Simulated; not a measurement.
## Varying the input for Mg

All trials start from this input:

```yaml
crystal:
  lattice:
    - [3.0502998005, 0.0, 0.0]
    - [-1.5251499003, 2.6416371164, 0.0]
    - [0.0, 0.0, 3.04483757]
  atoms:
    - { symbol: Mg, position: [0.0, 0.0, 0.0] }
basis:
  ecutwfc: 420
kpoints:
  mp_grid: { grid: [9, 9, 8] }
hamiltonian:
  xc: pbe
scf:
  occupations: { method: gaussian, width: 0.1 }
output:
  forces: true
  stress: true
  eigenvalues: true
```

Command:

```bash
dft run input.yaml --threads 1 --pin off --max-ram 1331MiB --backend cpu --events-out ev --progress --plain --runs-dir out
```

The run converges in 6 SCF iterations on 60 irreducible k-points: pressure 1.27 GPa, no gap.

These settings were drawn at random to show what each does; none of the numbers is a converged property of the crystal. Each trial's input is given as a difference from the reference's; energies are extrapolated to zero smearing where there is one, and pressure is positive in compression. Charged cells sit in a uniform background, and their pressures hang on that convention.

Problem. Trial 1:

```diff
+total_charge: 0.25
 basis:
-  ecutwfc: 420
+  ecutrho_ratio: 12
+  precision: f64
 kpoints:
-  mp_grid: { grid: [9, 9, 8] }
+  mp_grid: { kspacing: 1.1 }
 hamiltonian:
+  dispersion: d3bj
 scf:
-  occupations: { method: gaussian, width: 0.1 }
+  occupations: { method: fermi_dirac, width: "100 K" }
+  mixing: { preconditioner: kerker_dos }
+  initial_density: { chi_scale: 0, normalization: atom }
+  eigensolver: { mixed_precision: false }
+  max_iter: 100
```

How does this run end?

Solution. The run converges in 15 SCF iterations on 6 irreducible k-points: pressure 9.34 GPa (with the neutralising background of the charged cell), no gap.

Problem. Trial 2:

```diff
 basis:
-  ecutwfc: 420
+  ecutwfc: 500
 kpoints:
-  mp_grid: { grid: [9, 9, 8] }
+  mp_grid: { grid: [4, 3, 7] }
+  band_path: { path: [[0, 0, 0], [0.5, 0, 0], [0.5, 0.5, 0.5]], npoints: 8 }
 hamiltonian:
-  xc: pbe
+  xc: r2scan
 scf:
-  occupations: { method: gaussian, width: 0.1 }
+  occupations: { method: cold, width: 0.12 }
+  lower_state_search: "off"
+accuracy: medium
```

What does the program give?

Solution. The run converges in 5 SCF iterations on 28 irreducible k-points: pressure 0.45 GPa, no gap. It warns that the mesh lowers the symmetry.

Problem. Trial 3:

```diff
 basis:
-  ecutwfc: 420
+  ecutwfc: 200
 kpoints:
-  mp_grid: { grid: [9, 9, 8] }
+  mp_grid: { grid: [2, 8, 1], shift: [0.04, 0.16, 0.39] }
 scf:
-  occupations: { method: gaussian, width: 0.1 }
+  occupations: { method: fermi_dirac, width: "600 K" }
 output:
+  dos: { projected: true }
+magnetization:
+  spin_polarized: true
+  initial_magnetization: 2.0
```

How does this run end?

Solution. The run converges in 18 SCF iterations on 16 irreducible k-points: energy 4.32 eV per atom above the reference, pressure 10.69 GPa (unreliable at so low a cutoff), no gap, cell moment 0.27 μB. It warns that the cutoff lies under the recommended one, 420 eV for these potentials; that the mesh lowers the symmetry.

Problem. Trial 4:

```diff
 kpoints:
-  mp_grid: { grid: [9, 9, 8] }
+  mp_grid: { grid: [3, 3, 2], shift: [0.2, 0.02, 0.25] }
 scf:
-  occupations: { method: gaussian, width: 0.1 }
+  occupations: { method: fixed }
+  eigensolver: { real_solve: false }
+  max_iter: 69
```

What does the program give?

Solution. The run converges in 6 SCF iterations on 18 irreducible k-points: energy 197 meV per atom above the reference, pressure 1.83 GPa, no gap. It warns that bands overlap at the filling; that the bands looked metallic on the way; that the mesh lowers the symmetry.

Problem. Trial 5 (the one atom moved, which only shifts the crystal as a whole):

```diff
 crystal:
   atoms:
-    - { symbol: Mg, position: [0.0, 0.0, 0.0] }
+    - { symbol: Mg, position: [0.155, 0.536, 0.735], spin: -4.0 }
 kpoints:
-  mp_grid: { grid: [9, 9, 8] }
+  mp_grid: { grid: [5, 3, 8] }
 scf:
+  lower_state_search: "off"
+  mixing: { ndim: 20 }
+  max_iter: 93
 output:
+  populations: true
+magnetization:
+  spin_polarized: true
```

How does this run end?

Solution. The run converges in 15 SCF iterations on 40 irreducible k-points: energy 13.0 meV per atom below the reference, pressure 1.21 GPa, no gap, cell moment 0.00 μB. It warns that the starting moments were lost; that the mesh lowers the symmetry.

Problem. Trial 6:

```diff
+total_charge: -0.1
 hamiltonian:
-  xc: pbe
+  xc: pbesol
 scf:
-  occupations: { method: gaussian, width: 0.1 }
+  occupations: { method: methfessel_paxton, width: 0.02 }
+  lower_state_search: "off"
```

How does this run end?

Solution. The run converges in 6 SCF iterations on 60 irreducible k-points: pressure -0.72 GPa (with the neutralising background of the charged cell), no gap.

Problem. Trial 7:

```diff
 scf:
-  occupations: { method: gaussian, width: 0.1 }
+  occupations: { method: cold, width: 0.0095 }
+  eigensolver: { kind: davidson }
+  max_iter: 80
+  convergence: { dr2_threshold: "1e-9 eV" }
+relax:
+  adjacent_minimum: "off"
+  constraints: [{ sites: [0] }]
```

What does the program give?

Solution. The program refuses the input:

```text
Error: invalid value for `relax.constraints`: every degree of freedom is frozen — there is nothing to relax (a `cell:` block would make this a fixed-fractional-coordinate cell relaxation)
```

Next try, with these keys changed back:

```diff
-relax:
-  adjacent_minimum: "off"
-  constraints: [{ sites: [0] }]
```

The run converges in 5 SCF iterations on 60 irreducible k-points: energy 0.64 meV per atom above the reference, pressure 1.26 GPa, no gap. It warns that the SCF threshold is loose for the stress.

Problem. Trial 8:

```diff
 basis:
-  ecutwfc: 420
+  ecutwfc: "14 Ha"
 kpoints:
-  mp_grid: { grid: [9, 9, 8] }
+  mp_grid: { kspacing: 1.1 }
 scf:
+  max_iter: 60
+dielectric:
+  field_mesh: kpoints
```

What happens?

Solution. The program refuses the input:

```text
Error: dielectric: with output.stress: true / relax.cell: / md.ensemble: npt_langevin / elastic: — a dielectric run assembles no stress — the request is not carried onto its reference SCF, so the run would end without the tensor the deck asked for; drop the stress request and compute the stress in a separate scf run of the same crystal
```

Next try, with these keys changed back:

```diff
-dielectric:
-  field_mesh: kpoints
```

The run converges in 6 SCF iterations on 6 irreducible k-points: energy 605 meV per atom above the reference, pressure 5.79 GPa, no gap. It warns that the cutoff lies under the recommended one, 420 eV for these potentials.

Problem. Trial 9 (volume scaled):

```diff
 crystal:
   lattice:
-    - [3.0502998005, 0.0, 0.0]
-    - [-1.5251499003, 2.6416371164, 0.0]
-    - [0.0, 0.0, 3.04483757]
+    - [3.1487638302, 0.0, 0.0]
+    - [-1.5743819151, 2.7269094675, 0.0]
+    - [0.0, 0.0, 3.1431252783]
 basis:
-  ecutwfc: 420
+  ecutwfc: 300
 scf:
+  convergence: { dr2_threshold: "1e-3 eV" }
```

What happens?

Solution. The run converges in 6 SCF iterations on 60 irreducible k-points: energy 20.4 meV per atom above the reference, pressure -1.30 GPa, no gap. It warns that the cutoff lies under the recommended one, 420 eV for these potentials; that the SCF threshold is loose for the forces; that the SCF threshold is loose for the stress.

Problem. Trial 10:

```diff
 basis:
-  ecutwfc: 420
+  ecutwfc: "19 Ha"
+  ecutrho_ratio: 6
```

What happens?

Solution. The run converges in 6 SCF iterations on 60 irreducible k-points: energy 0.17 meV per atom below the reference, pressure 1.27 GPa, no gap.

Wall times, where recorded: PBE+D3(BJ) single point, 1.6 s; PBE single point (8 runs), 0.66 to 6.5 s each; PBEsol single point, 2.5 s; r2SCAN single point, 3.9 s. They ran on one thread (processor not recorded). Each time covers all that its run computed. The program was a development build.
